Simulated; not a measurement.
## Na2Au

Method: PBE with spin–orbit coupling; two-component spinors; PAW, 420 eV, 6×6×6 k-mesh, Gaussian smearing of 0.05 eV. The datasets are the program's generated set soft_2.

Space group I4/mcm (No. 140). a = 7.430 Å, b = 7.430 Å, c = 5.623 Å, α = 90.00°, β = 90.00°, γ = 90.00°
| atom | site | symmetry | x | y | z |
| --- | --- | --- | --- | --- | --- |
| Na | 8h | m.2m | 0.1726 | 0.6726 | 0.0000 |
| Au | 4a | 422 | 0.0000 | 0.0000 | 0.2500 |

The chain of runs began from a cell as deposited in COD, expanded in volume.

The pressure at this geometry is -0.3 GPa.

Question: Which orbitals carry the states at the Fermi level, and how many states are there?

Answer: Within 0.1 eV of it: Na 3s 80 %, Au 6s 14 % (shares among the projected shells). The density of states at the Fermi level is about 2 states/eV per cell, averaged over 0.3 eV.

Density of states (tetrahedra, averaged over 0.3 eV; states/eV per cell of 6 atoms; energy in eV from the Fermi level):

```tsv
E (eV)	DOS
-6.40	0.2
-6.10	2.3
-5.80	1.1
-5.50	1.1
-5.20	5.4
-4.90	17.3
-4.60	2.5
-4.30	3.0
-4.00	0.7
-3.70	7.5
-3.40	14.7
-3.10	14.1
-2.80	2.7
-2.50	3.3
-2.20	0.7
-1.90	0.9
-1.60	1.0
-1.30	1.0
-1.00	2.3
-0.70	1.8
-0.40	1.6
-0.10	1.9
0.20	2.2
0.50	1.9
0.80	2.0
1.10	2.5
1.40	2.9
1.70	2.5
2.00	2.2
2.30	2.7
2.60	2.4
2.90	3.0
3.20	2.3
3.50	1.8
3.80	2.9
4.10	2.8
```

Wall-clock times with 6 atoms in the input: PBE single point, 30 s; PBE single point with spin-orbit coupling, 35 s. They ran on 4 threads of Arm Neoverse V2. Launch command: `dft run input.yaml --threads 4 --pin off --max-ram 7168MiB --backend cpu --events-out ev --progress --plain --runs-dir out`. Each time covers all that its run computed. The hosts were shared, so the times are rough. The program was a development build.
